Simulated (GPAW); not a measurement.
Set up this calculation in GPAW 26.7.0, as an ASE script.

* Task: equation of state
* Functional: LDA
* Potentials or basis: the program's PAW data sets (release 1.2.1) made for this functional
* Cutoff: 800 eV
* Basis: pw
* k mesh: 5 × 5 × 5
* Occupations: fermi-dirac, width 0.05 eV
* Spin: collinear spin, ferromagnetic start
* Starting moments: [2.0, 0.0] μB
* Maxiter: 150
* Eos scales: [0.94, 0.96, 0.98, 1.0, 1.02, 1.04, 1.06]

The structure of TmSb lies in POSCAR:

```
TmSb
1.0
    0.0000000000      3.0527000000      3.0527000000
    3.0527000000      0.0000000000      3.0527000000
    3.0527000000      3.0527000000      0.0000000000
Tm Sb
1 1
Direct
    0.5000000000      0.5000000000      0.5000000000
    0.0000000000      0.0000000000      0.0000000000
```

These files were run (other wordings do the same):

run.py

```python
from ase.eos import EquationOfState
from ase.io import Trajectory, read
from ase.units import GPa
from gpaw import GPAW, PW

atoms = read('POSCAR')
atoms.set_initial_magnetic_moments([2.0, 0.0])

traj = Trajectory('eos.traj', 'w')
volumes, energies = [], []
for x in [0.94, 0.96, 0.98, 1.0, 1.02, 1.04, 1.06]:
    a = atoms.copy()
    a.set_cell(atoms.cell * x**(1 / 3), scale_atoms=True)
    calc = GPAW(mode=PW(800),
                xc='LDA',
                kpts={'size': (5, 5, 5), 'gamma': True},
                occupations={'name': 'fermi-dirac', 'width': 0.05},
                nbands=34,
                convergence={'density': 1e-05, 'energy': 1e-05},
                maxiter=150,
                txt=f'eos-{x:.2f}.txt')
    a.calc = calc
    energies.append(a.get_potential_energy(force_consistent=True))
    volumes.append(a.get_volume())
    p = -a.get_stress()[:3].mean() / GPa
    calc.write(f'eos-{x:.2f}.gpw')
    traj.write(a)
    print(f'{x:.2f} {volumes[-1]:10.4f} A^3 {energies[-1]:14.6f} eV {p:9.3f} GPa', flush=True)

v0, e0, B = EquationOfState(volumes, energies, eos='birchmurnaghan').fit()
print(f'V0 = {v0:.4f} A^3, E0 = {e0:.6f} eV, B0 = {B / GPa:.2f} GPa')
```

Potentials or basis: the program's PAW data sets (release 1.2.1) made for this functional, pw.

The run is started by

```sh
$ OMP_NUM_THREADS=1 python run.py
```

It gave:

* Equilibrium volume: 27.81 Å³/atom
* Bulk modulus: 55 GPa
* Pressure derivative of the bulk modulus: 4.2

Caveat: one-centre terms of the f shell are cut off; the magnetic or orbital state may not be the lowest; without U or exact exchange the f levels are misplaced, which can close gaps and shift moments and volumes.

Wall time 3.4 min on 1 thread of AMD EPYC 9R45 96-Core Processor (Zen 5), with other jobs on the host, peak memory 0.5 GiB.
